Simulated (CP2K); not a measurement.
Runs of CP2K 2026.2 on BaO2. Symmetry: I4/mmm, No. 139, tetragonal system. The conventional cell has a = 3.802 Å, b = 3.802 Å, c = 6.779 Å, α = 90.00°, β = 90.00°, γ = 90.00°. Ba (site symmetry 4/mmm) is surrounded by 10 O at 2.65 to 2.79 Å. O (site symmetry 4mm) is surrounded by 1 O at 1.48 Å. 

| level | potentials or basis | smearing | EPS_DEFAULT | NGRIDS | points a segment of the path (NPOINTS) | bands added on the path | CUTOFF of the grids | gap on the mesh (eV) | pressure (GPa) | largest force (eV/Å) |
| --- | --- | --- | --- | --- | --- | --- | --- | --- | --- | --- |
| PBEsol | POTENTIAL_UZH Ba GTH-PBE-q10, O GTH-PBE-q6; TZVP-MOLOPT-PBE-GTH basis | fermi-dirac 0.01 eV | 1.0E-10 | 4 | 6 | 4 | 600 Ry | 1.99 | (c) | 0.19 |
| LDA | GTH_POTENTIALS Ba GTH-PADE-q10, O GTH-PADE-q6; TZVP-MOLOPT-PBE-GTH basis | fermi-dirac 0.05 eV | 1.0E-9 | 5 | 8 | 6 | 600 Ry | 1.97 | -3.4 | 0.15 |
| TB-mBJ | POTENTIAL_UZH Ba GTH-PBE-q10, O GTH-PBE-q6; TZVP-MOLOPT-PBE-GTH basis | fermi-dirac 0.0259 eV | 1.0E-9 | 4 | 10 | 4 | 850 Ry | 2.68 | - | - |
| r2SCAN | POTENTIAL_UZH Ba GTH-SCAN-q10, O GTH-SCAN-q6; TZVP-MOLOPT-SCAN-GTH basis | fermi-dirac 0.05 eV | 1.0E-9 | 4 | 8 | 4 | 850 Ry | 2.69 | (b) | (a) |

Alike in all rows: task band structure; no spin polarisation; cell as given; k mesh 10 × 10 × 10.

Task: Fill in the values left out.

Result: (a) 0.24; (b) 4.3; (c) 0.7.

Caveats: spin-orbit coupling is left out, which moves the levels of the heavy elements; the basis of atomic orbitals isn't converged, which shifts pressures, moduli and gaps; the potentials were made for another functional, which shifts forces and pressure (some runs); this is a model potential without an energy functional, so only levels have meaning (some runs).

A k mesh can miss the band edges, and the runs leave out spin-orbit coupling on Ba.

Runs at the PBE level aren't shown here.

Wall time of the runs with 3 atoms in the input: LDA band structure, 2.6 min; r2SCAN band structure, 2.7 min; PBEsol band structure, 4.5 min; TB-mBJ band structure, 11 min. They ran on one thread of Intel Xeon Platinum 8488C (Sapphire Rapids). Launch command: `OMP_NUM_THREADS=1 cp2k.psmp -i bao2_bands.inp -o bao2_bands.out`. Each time covers all that its run computed. The hosts were shared with other jobs, which can slow a run.
